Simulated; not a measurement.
Start of a relaxation, C put at a bridge Al-Al site (AlP, F-43m (No. 216), (1 0 0) face):

```xyz
7
Lattice="3.8739 0.0000 0.0000 0.0000 3.8739 0.0000 0.0000 0.0000 25.8482" Properties=species:S:1:pos:R:3 pbc="T T T"
P     0.0000    1.9369    8.5000
Al    1.9369    1.9369    9.8696
P     1.9369    0.0000   11.2393
Al    0.0000    0.0000   12.5549
P     0.0000    1.9369   13.9844
Al    1.9369    1.9369   15.3480
C     1.9369    3.8739   15.7080
```

These are results of DFT r2SCAN, scalar-relativistic, plane waves, PAW, not measurements. Cutoff 500 eV; k points 7×7×1 on the computed 7-atom cell (Γ-centred); Gaussian smearing, width 0.05 eV; collinear spin from starting moments 0 0 0 0 0 0 2 μB. The cell repeats along c with a dipole correction in the vacuum.

Atoms 1, 2, 3 (counted from 1) are held. The cell is fixed. Force threshold 0.03 eV/Å.

Task: Where does it end?

Result: The energy falls by 0.126 eV in 4 steps, to:

```yaml
crystal:
  lattice:
    - [3.87390, 0.00000, 0.00000]
    - [0.00000, 3.87390, 0.00000]
    - [0.00000, 0.00000, 25.84815]
  atoms:
    - { symbol: P, position: [0.00000, 0.50000, 0.32884] }
    - { symbol: Al, position: [0.50000, 0.50000, 0.38183] }
    - { symbol: P, position: [0.50000, 0.00000, 0.43482] }
    - { symbol: Al, position: [0.00000, 0.00000, 0.48768] }
    - { symbol: P, position: [0.00000, 0.50000, 0.53955] }
    - { symbol: Al, position: [0.50000, 0.50000, 0.59477] }
    - { symbol: C, position: [0.50000, 0.00000, 0.61649] }
```

The end is the local minimum or symmetric point that this start leads to. The slab is only 6.8 Å thick, so the energy isn't converged with thickness.

The state reached may not be the lowest one.

Cost: 1 run of about 3.1 core-minutes, on AMD EPYC 9R45 (Zen 5) (shared hosts).